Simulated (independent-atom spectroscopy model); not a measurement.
Neutron scattering length density of Ge₂TeSe

Material: Ge₂TeSe, density 5.907 g/cm³ (from a DFT-relaxed cell). Calculated from tabulated bound coherent scattering lengths (real part) and cross sections, with absorption scaled as 1/v; nuclear scattering only.

Wavelength 0.5 Å.

| Property | Result |
| --- | --- |
| Scattering length density | 3.04 × 10⁻⁶ Å⁻² |
| Critical q | 0.0124 Å⁻¹ |
| Absorption coefficient | 0.0585 cm⁻¹ |
| Incoherent coefficient | 0.00779 cm⁻¹ |
| N × coherent cross section (no crystal structure) | 0.294 cm⁻¹ |
| 1/e length, absorption and incoherent | 151 mm |
| X-ray scattering length density at Cu Kα (rₑNΣf₁, Henke) | 41.9 × 10⁻⁶ Å⁻² |
